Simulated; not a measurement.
K₂PdC₂: what symmetry allows forces and stress to be

```xyz
5
Lattice="5.2689 0.0000 0.0000 -2.6344 4.5630 0.0000 0.0000 0.0000 5.4918" Properties=species:S:1:pos:R:3 pbc="T T T"
K     2.6344    1.5210    3.9163
K     0.0000    3.0420    1.5755
Pd    0.0000    0.0000    0.0000
C     0.0000    0.0000    3.4367
C     0.0000    0.0000    2.0551
```

Theory: DFT PBEsol, scalar-relativistic, plane waves, PAW.

Cutoff 420 eV; k points 6×6×6 on the computed 5-atom cell (Γ-centred); Gaussian smearing, width 0.02 eV; no spin polarisation.

This distorted cell has space group P-3m1, with 12 operations.

Q: Without a calculation: in which directions can each atom feel a force?

A: A force must be left unchanged by every operation that keeps its atom in place, so it lies in the space that those operations leave fixed. Atoms that the group maps onto each other feel forces of one size.
| atom | site symmetry | operations at the site | equivalent to atom | allowed force (Cartesian) |
| --- | --- | --- | --- | --- |
| K1 | 3m. | 6 | 1 | along (0.00, 0.00, 1.00) |
| K2 | 3m. | 6 | 1 | along (0.00, 0.00, 1.00) |
| Pd3 | -3m. | 12 | 3 | none |
| C4 | 3m. | 6 | 4 | along (0.00, 0.00, 1.00) |
| C5 | 3m. | 6 | 4 | along (0.00, 0.00, 1.00) |

That leaves 2 independent force components of 15. A relaxation in this cell that keeps the symmetry moves the atoms in these directions alone.

Q: And the stress tensor?

A: It must be invariant under the point group, which leaves 2 independent components: yz, xz, xy vanish; xx = yy.

Q: Do the computed values obey this?

A: Yes. Forces (eV/Å):
```
K1   0.000  0.000  0.079
K2   0.000  0.000 -0.079
Pd3  0.000  0.000  0.000
C4   0.000  0.000 -4.686
C5   0.000  0.000  4.686
```

Stress (GPa, compression positive, xx yy zz yz xz xy): -1.73 -1.73 -16.64 0.00 0.00 0.00. The program imposes the same operations on density, forces and stress, so this confirms the analysis and is no independent test of the calculation.

The PBEsol single point behind this (5 atoms in its input) needed 6.4 s on one thread (processor not recorded). The program was a development build.
